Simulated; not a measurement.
Scaling over threads: HSE06, ZnGa2Te4 (I-4), atoms displaced at random by about 0.04 Å along each cell vector

Program: an electronic-structure code. No other job shared the machine, and each run was timed once from launch to exit. Hardware: an Intel Xeon 6975P-C node (Granite Rapids, 96 cores, 192 hardware threads, 360 GiB). Times and memory are rounded to two significant figures, and ratios are formed from the unrounded values. A row is a single run, so small differences between rows aren't established. System services beside the runs took up to 2 cores (rounded up). Precision is the program's default, which can work at lower precision in parts of a run.

Commands are shown without the flags for output files and display.

The PAW files were made with PBE. For this functional the program regenerates the frozen cores at set-up.

- atoms: 7
- valence electrons: 102
- cell volume: 215.6 Å³
- cutoff: 300 eV
- k mesh: 4×4×5
- k points solved: 42
- symmetry operations used (translations within a supercell counted): 1
- plane waves at Γ: 2561
- dense FFT grid: 45×45×45
- bands at the start: 62
- spin: none
- first density: atoms corrected by the program's trained network

Input:

```yaml
crystal:
  lattice:
    - [-3.006866, 3.006866, 5.961696]
    - [3.006866, -3.006866, 5.961696]
    - [3.006866, 3.006866, -5.961696]
  atoms:
    - { symbol: Zn, position: [0.005055, 0.003786, 0.005942] }
    - { symbol: Ga, position: [0.509497, 0.503027, -0.000202] }
    - { symbol: Ga, position: [0.238776, 0.752145, 0.502827] }
    - { symbol: Te, position: [0.400021, 0.893079, 0.028277] }
    - { symbol: Te, position: [0.103714, 0.142996, 0.494439] }
    - { symbol: Te, position: [0.633257, 0.606184, 0.500677] }
    - { symbol: Te, position: [0.871415, 0.363348, 0.973788] }
kpoints:
  mp_grid: { grid: [4, 4, 5] }
basis: { ecutwfc: 300 }
hamiltonian:
  xc: hse06
scf:
  occupations: { method: gaussian, width: 0.05 }
output: { forces: true }
```

The typed cutoff is below the 420 eV that the potentials recommend, and the program warns of it.

The log of this input tells: exchange on 27×27×27 points. «exchange on a×b×c points»: exact exchange forms its pair densities on this grid and not on the dense one, without the augmentation charges, which are treated apart.

Commands:

```bash
dft run input.yaml --threads 1 --backend cpu
dft run input.yaml --threads 2 --backend cpu
dft run input.yaml --threads 4 --backend cpu
dft run input.yaml --threads 8 --backend cpu
dft run input.yaml --threads 16 --backend cpu
dft run input.yaml --threads 32 --backend cpu
dft run input.yaml --threads 64 --backend cpu
dft run input.yaml --threads 96 --backend cpu
```

| threads | wall time | speed-up | efficiency | SCF clock | outside it | speed-up on the SCF clock | CPU time | SCF iterations | peak memory (GiB) | workers pinned | remarks |
| --- | --- | --- | --- | --- | --- | --- | --- | --- | --- | --- | --- |
| 1 | 3.6 min | 1.0 | 100 % | 3.6 min | 4.1 s | 1.0 | 3.6 min | 18 | 6.0 | no | band table 17 s |
| 2 | 110 s | 1.9 | 96 % | 110 s | 2.6 s | 1.9 | 3.7 min | 18 | 6.0 | no | band table 9.8 s; workers unbound |
| 8 | 34 s | 6.3 | 79 % | 33 s | 1.2 s | 6.4 | 4.2 min | 18 | 6.2 | no | band table 2.8 s; workers unbound |
| 16 | 19 s | 11 | 70 % | 18 s | 0.98 s | 12 | 4.5 min | 18 | 6.6 | no | band table 1.4 s; workers unbound |
| 32 | 13 s | 17 | 54 % | 12 s | 0.93 s | 18 | 5.5 min | 18 | 7.1 | no | band table 0.88 s; workers unbound |
| 64 | 12 s | 18 | 28 % | 11 s | 1.0 s | 19 | 10 min | 18 | 7.6 | no | band table 0.77 s; workers unbound |
| 96 | 9.3 s | 23 | 24 % | 8.3 s | 1.0 s | 26 | 11 min | 18 | 7.8 | yes | band table 0.66 s |

The SCF clock is the program's own. It runs from the start of the first SCF loop to the final result and holds forces, stress, later SCFs and response steps. Outside it lie start-up, exit and the set-up ahead of the first loop, which depends on the cell and the method.

SCF iterations are those that the program logged, summed over all steps and exchange cycles of a run; an SCF made in search of a lower state can go uncounted. A hybrid's count includes the PBE SCF that it starts from.

«band table a s»: behind the SCF the program solved its bands further for a band table, asked for or not, which took a s of the SCF clock (told where that is 5 % of it or more). «workers unbound»: the program didn't bind its workers to cores in this run.

Speed-up and efficiency count from the run on 1 thread. What limits the scaling wasn't traced.

The workers were bound to cores in some of these runs and not in others, so the runs aren't quite one series.

Problem. What is the wall time on 4 threads?

Solution. It took 62 s, a speed-up of 3.5 and an efficiency of 87 %, with 3.9 min of CPU time. On the SCF clock alone the speed-up is 3.5. It made 2 exchange cycles; 5 of its SCF iterations are the PBE warm-up, and the exchange loop closed at a last move of 3e-6 eV. Remarks: band table 6.3 s; workers unbound.
